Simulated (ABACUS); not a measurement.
Set up this calculation in ABACUS 3.10.1, as the native input.

| Item | Value |
| --- | --- |
| Task | single point |
| Functional | LDA |
| Potentials or basis | PseudoDojo NC SR 0.4.1 LDA standard |
| Cutoff | 1361 eV |
| Density cutoff | 5442 eV |
| Basis | DZP LCAO (the cutoffs set its grid) |
| k mesh | 4 × 4 × 4 |
| Occupations | fermi-dirac, width 0.05 eV |
| Spin | collinear spin, ferromagnetic start |
| Starting moments | [0.0, 0.0, 0.0, 4.0, 4.0] μB |
| Hubbard terms | Mn d U = 6 eV |
| Radial cutoff of the potentials (pseudo_rcut) | 7 bohr |
| SCF threshold on the density | 1e-06 |
| Max SCF steps | 120 |
| Eigensolver | genelpa |
| Mixing | broyden |
| Mixing share | 0.2 |
| Symmetry key | -1 |
| Threshold to restart the mixing | 0.0005 |
| Hubbard projectors | numerical atomic orbitals |

The system is BaMn2As2.

```
CELL_PARAMETERS angstrom
-2.13184 2.13184 6.69049
2.13184 -2.13184 6.69049
2.13184 2.13184 -6.69049
ATOMIC_POSITIONS crystal
Ba 0.00000 0.00000 0.00000
As 0.36192 0.36192 0.00000
As 0.63808 0.63808 0.00000
Mn 0.25000 0.75000 0.50000
Mn 0.75000 0.25000 0.50000
```

The cell is a database's computed one.

These files were run (other wordings do the same):

INPUT

```
INPUT_PARAMETERS
suffix              BaMn2As2
calculation         scf
basis_type          lcao
pseudo_dir          ./
orbital_dir         ./
symmetry            -1
dft_functional      pz
ecutwfc             100
pseudo_rcut         7
nspin               2
nbands              52
ks_solver           genelpa
smearing_method     fd
smearing_sigma      0.00367493
scf_thr             1e-06
scf_nmax            120
mixing_type         broyden
mixing_beta         0.2
cal_force           1
cal_stress          1
dft_plus_u          1
orbital_corr        -1 -1 2
hubbard_u           0 0 6
mixing_restart      0.0005
mixing_dmr          1
out_mul             1
out_chg             1
```

STRU

```
ATOMIC_SPECIES
Ba 137.3270 Ba.upf
As 74.9216 As.upf
Mn 54.9380 Mn.upf

NUMERICAL_ORBITAL
Ba_confined-atom_9au_3s2p2d.orb
As_confined-atom_7au_2s2p2d.orb
Mn_confined-atom_7au_3s2p2d1f.orb

LATTICE_CONSTANT
1.8897261246

LATTICE_VECTORS
-2.1318397545 2.1318397545 6.6904855244
2.1318397545 -2.1318397545 6.6904855244
2.1318397545 2.1318397545 -6.6904855244

ATOMIC_POSITIONS
Direct

Ba
0.0
1
0.0000000000 0.0000000000 0.0000000000 1 1 1 mag 0

As
0.0
2
0.3619232800 0.3619232800 0.0000000000 1 1 1 mag 0
0.6380767200 0.6380767200 0.0000000000 1 1 1 mag 0

Mn
0.0
2
0.2500000000 0.7500000000 0.5000000000 1 1 1 mag 4
0.7500000000 0.2500000000 0.5000000000 1 1 1 mag 4
```

KPT

```
K_POINTS
0
Gamma
4 4 4 0 0 0
```

Potentials or basis: PseudoDojo NC SR 0.4.1 LDA standard, DZP LCAO (the cutoffs set its grid).

Run with:

```bash
$ OMP_NUM_THREADS=1 mpirun -np 4 abacus > log
```

Results of the run:

The pressure is 1.0 GPa. The largest force is 0.790 eV/Å. The band gap on the k mesh is none (metal or under the smearing width), the net moment is 9.84 μB per cell and the absolute moment is 9.93 μB per cell. The site moments are Ba +0.04; As +0.05; Mn +4.85 μB. The mulliken charges are Ba +0.60; As -0.78; Mn +0.48 e.

Caveat: the k mesh is coarse (spacing up to 0.52 Å⁻¹), so the values aren't converged; the atomic orbitals were generated for these runs and aren't a published set; Mulliken charges move with the basis; this release of the barium file is off; the basis of atomic orbitals isn't converged, which shifts pressures, moduli and gaps; only a ferromagnetic start was run, and an antiferromagnetic order may lie lower in energy; the U is typed as a test and isn't derived for this compound.

Wall time 56 s on 4 MPI ranks on Intel(R) Xeon(R) 6975P-C (Granite Rapids), on a shared host, peak memory 1.4 GiB a rank.
